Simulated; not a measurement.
A relaxation computed with an electronic-structure code, from input to last step.

```yaml
crystal:
  lattice:
    - [4.181399, 0.0, 0.0]
    - [0.0, 4.181399, 0.0]
    - [0.0, 0.0, 5.714579]
  atoms:
    - { symbol: Na, position: [0.0, 0.0, 0.0] }
    - { symbol: Sb, position: [0.5, 0.5, 0.5] }
    - { symbol: Se, position: [0.0, 0.0, 0.5] }
    - { symbol: Se, position: [0.5, 0.5, 0.0] }
basis:
  ecutwfc: 420
kpoints:
  mp_grid: { grid: [10, 10, 8] }
hamiltonian:
  xc: pbe
scf:
  occupations: { method: gaussian, width: 0.1 }
output:
  forces: true
  stress: true
  eigenvalues: true
relax:
  adjacent_minimum: "off"
  f_tol: 0.005
  max_steps: 80
  cell: { stress_tol: 0.05 }
```

```bash
dft run input.yaml --threads 1 --pin off --max-ram 2560MiB --backend cpu --events-out ev --progress --plain --runs-dir out
```

All numbers below come from an electronic-structure code, DFT PBE, scalar-relativistic, plane waves, PAW.

Of 3 frames 3 are shown, positions in Å and forces in eV/Å; the SCF threshold varies from step to step. Steps run on the plane waves of an earlier cell, with a Pulay correction in the pressure. The basis is chosen afresh for the last frame, the zero of the energies, and at times for earlier ones too; energy and pressure step there, also at an unchanged geometry.

```xyz
4
Lattice="4.1814 0.0000 0.0000 0.0000 4.1814 0.0000 0.0000 0.0000 5.7146" Properties=species:S:1:pos:R:3:forces:R:3 pbc="T T T" step=1 free_energy_over_end_meV_per_atom=0.15 pressure_GPa=0.00
Na    0.0000    0.0000    0.0000    0.0000    0.0000    0.0000
Sb    2.0907    2.0907    2.8573    0.0000    0.0000    0.0000
Se    0.0000    0.0000    2.8573    0.0000    0.0000    0.0000
Se    2.0907    2.0907    0.0000    0.0000    0.0000    0.0000
4
Lattice="4.1897 0.0000 0.0000 0.0000 4.1897 0.0000 0.0000 0.0000 5.6962" Properties=species:S:1:pos:R:3:forces:R:3 pbc="T T T" step=2 free_energy_over_end_meV_per_atom=0.00 pressure_GPa=0.00
Na    0.0000    0.0000    0.0000    0.0000    0.0000    0.0000
Sb    2.0948    2.0948    2.8481    0.0000    0.0000    0.0000
Se    0.0000    0.0000    2.8481    0.0000    0.0000    0.0000
Se    2.0948    2.0948    0.0000    0.0000    0.0000    0.0000
4
Lattice="4.1897 0.0000 0.0000 0.0000 4.1897 0.0000 0.0000 0.0000 5.6962" Properties=species:S:1:pos:R:3:forces:R:3 pbc="T T T" step=3 free_energy_over_end_meV_per_atom=0.00 pressure_GPa=0.00
Na    0.0000    0.0000    0.0000    0.0000    0.0000    0.0000
Sb    2.0948    2.0948    2.8481    0.0000    0.0000    0.0000
Se    0.0000    0.0000    2.8481    0.0000    0.0000    0.0000
Se    2.0948    2.0948    0.0000    0.0000    0.0000    0.0000
```

Time: 28 s on 1 thread of Intel(R) Xeon(R) 6975P-C (Granite Rapids), on a shared host, peak memory 0.69 GiB.